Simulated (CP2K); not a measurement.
Runs of CP2K 2026.2 on TiAu. The structure is hexagonal, space group P-6m2 (No. 187). The conventional cell has a = 2.986 Å, b = 2.986 Å, c = 4.554 Å, α = 90.00°, β = 90.00°, γ = 120.00°. Au (site symmetry -6m2) has 6 Ti at 2.86 Å and 6 Au at 2.99 Å as nearest neighbours. Around Ti (site symmetry -6m2) lie 6 Au at 2.86 Å and 6 Ti at 2.99 Å. Measurements of this composition are mostly on another form, of space group No. 51.

```csv
level,potentials or basis,smearing,NGRIDS,CUTOFF of the grids,D3 from the s-dftd3 library (D3_REFERENCE_CODE),cutoff radius of the dispersion sum (A),gap on the mesh (eV),pressure (GPa)
RPBE,"POTENTIAL_UZH Au GTH-PBE-q11, Ti GTH-PBE-q12; TZVP-MOLOPT-PBE-GTH basis",gaussian 0.05 eV,5,500 Ry,-,-,none,3.6
PBE,"POTENTIAL_UZH Au GTH-PBE-q11, Ti GTH-PBE-q12; TZVP-MOLOPT-PBE-GTH basis",gaussian 0.05 eV,4,500 Ry,-,-,none,(a)
PBEsol,"POTENTIAL_UZH Au GTH-PBE-q11, Ti GTH-PBE-q12; TZVP-MOLOPT-PBE-GTH basis",gaussian 0.1 eV,4,500 Ry,-,-,none,-4.7
r2SCAN+D3(BJ),"POTENTIAL_UZH Au GTH-SCAN-q11, Ti GTH-SCAN-q12; TZVP-MOLOPT-SCAN-GTH basis",methfessel-paxton 0.2 eV,4,675 Ry,yes,20,none,-5.7
```

Alike in all rows: task single point; no spin polarisation; cell as given; k mesh 10 × 10 × 6.

Estimate the missing entries.

(a) 0.8.

Caveats: the basis of atomic orbitals isn't converged, which shifts pressures, moduli and gaps; the potentials were made for another functional, which shifts forces and pressure (some runs); pairwise dispersion overbinds metals, which lowers pressure and volume (some runs).

A k mesh can miss the band edges, and the runs leave out spin-orbit coupling on Au.

A gap of «none» marks a metal or a gap under the smearing width.

Wall-clock times with 2 atoms in the input: PBE single point, 3.2 min; RPBE single point, 3.4 min; PBEsol single point, 4 min; r2SCAN+D3(BJ) single point, 6.7 min. They ran on one thread of Intel Xeon at 2.7 GHz. Launch command: `OMP_NUM_THREADS=1 cp2k.psmp -i tiau_scf.inp -o tiau_scf.out`. This isn't a like-for-like benchmark. The hosts were shared with other jobs, which can slow a run.
